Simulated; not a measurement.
LiAg, DFT, LDA, all-electron PAW with datasets made for the crystal, scalar-relativistic, run on 1 thread of Arm Neoverse V2 on a shared host.

The cell comes from COD entry 9008815, which wasn't checked; take it as a given geometry.

Command: `dft run input.yaml --threads 1 --pin off --max-ram 3072MiB --backend cpu --events-out ev --progress --plain --runs-dir out`

```yaml
crystal:
  lattice:
    - [3.168, 0.0, 0.0]
    - [0.0, 3.168, 0.0]
    - [0.0, 0.0, 3.168]
  atoms:
    - { symbol: Li, position: [0.0, 0.0, 0.0] }
    - { symbol: Ag, position: [0.5, 0.5, 0.5] }
kpoints:
  mp_grid: { grid: [13, 13, 13] }
  band_path:
    path:
      - [0.0, 0.0, 0.0]
      - [0.0, 0.5, 0.0]
      - [0.5, 0.5, 0.0]
      - [0.0, 0.0, 0.0]
      - [0.5, 0.5, 0.5]
      - [0.0, 0.5, 0.0]
      - [0.5, 0.5, 0.5]
      - [0.5, 0.5, 0.0]
    npoints: 8
scf:
  occupations: { method: fermi_dirac, width: 0.05 }
hamiltonian:
  xc: lda
  pseudopotentials: { kind: all_electron, datasets: crystal }
output:
  forces: true
  stress: true
  eigenvalues: true
  efg: { contact_densities: true }
```

**Question.** How large is the problem that the program sets up?

**Answer.** 84 irreducible k-points, 305 plane waves at Γ, 10 bands.

**Question.** Estimate the wall time and the peak memory.

**Answer.** 8.1 s of wall time for 8 SCF iterations, with a peak of 0.41 GiB. Times on shared machines scatter by tens of per cent.

**Question.** And the same cell and mesh by LAPW (all electrons), asked for forces, stress, eigenvalues, fatbands, populations, dos and the same band path, on the same hardware?

**Answer.** 18 s, peak memory 0.34 GiB.

**Question.** And the same cell and mesh by PAW with the default files, asked for forces, stress, eigenvalues, efg, populations, bader, dos, write_density, write_potential, elf and the same band path, on the same hardware?

**Answer.** 11 s, peak memory 0.36 GiB.
